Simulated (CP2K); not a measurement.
## Crystals of one type (P6_3/mmc): Band gap and volume per atom of the cell

Results calculated with CP2K 2026.2, not measured. Cheap electronic structure of a crystal at fixed atoms, band levels at named k points from the valence top (v1 top filled band, c1 lowest empty), gap the least over the points solved, pressure positive in compression, no spin or spin-orbit, a sheet repeats along a, b.

Settings of every row: periodic directions 3; method PBE DZVP; basis DZVP-MOLOPT-SR-GTH; k mesh 5x5x5; smearing width 0.02 eV.

Point:
```
 name  a (fraction of the reciprocal vector)  b (fraction of the reciprocal vector)  c (fraction of the reciprocal vector)
Gamma                                      0                                      0                                      0
    M                                    0.5                                      0                                      0
    K                                 0.3333                                 0.3333                                      0
    A                                      0                                      0                                    0.5
    L                                    0.5                                      0                                    0.5
    H                                 0.3333                                 0.3333                                    0.5
   q6                                   0.25                                      0                                      0
   q7                                      0                                   0.25                                      0
   q8                                      0                                      0                                   0.25
   q9                                   0.25                                   0.25                                      0
  q10                                   0.25                                      0                                   0.25
  q11                                      0                                   0.25                                   0.25
  q12                                   0.25                                   0.25                                   0.25
```

Limits: pressure carries grid noise; no spin-orbit coupling, which shifts gaps with heavier elements (MgSe, PbS); cells from prototypes or lists of computed structures, which needn't be the stable phases (all rows); cells and atoms come from relaxations with r2SCAN.

Each row is one crystal in space group P6_3/mmc (No. 194) with 4 atoms in the cell and the same ratio of atoms; x is the volume per atom of the cell, y the band gap.

```
row  formula  grid cutoff (Ry)  volume per atom of the cell (Å³)  band gap (eV)
  1      MgO               700                             11.00          3.371
  2      ZnO               500                             11.32              ?
  3      CaO               500                             16.37          3.284
  4      SrO               500                             20.31          2.641
  5      MgS               700                             21.11          2.873
  6     MgSe               700                             24.58          1.915
  7      PbS               350                             32.42          1.362
```

Question: what band gap should ZnO (row 2) have?

Worked estimate. Try a straight line. The means are 20.965 and 2.5743; the sums about them are S_xx = 265.2 and S_xy = -27.47, so the slope is -0.104, and the standard deviation about the line is 0.269 eV. Row 2 has x = 11.32, so y = 2.5743 − 0.104 × (11.32 − 20.965) = 3.577 eV.

The calculation gave 0.989 eV. The line lies 2.588 eV too high, about 9.6 standard deviations. The line sums up these rows, a set chosen because a line describes it; it is no law, within this structure type or beyond it.

Timing: 7 timed runs behind this (PBE single point; inputs of 4 atoms) took 7.3 to 28 s of wall time each (median 11 s), on 2 threads of various Arm Neoverse processors. Launch command: `cp2k.psmp -i run.inp`. The hosts were shared with other jobs.
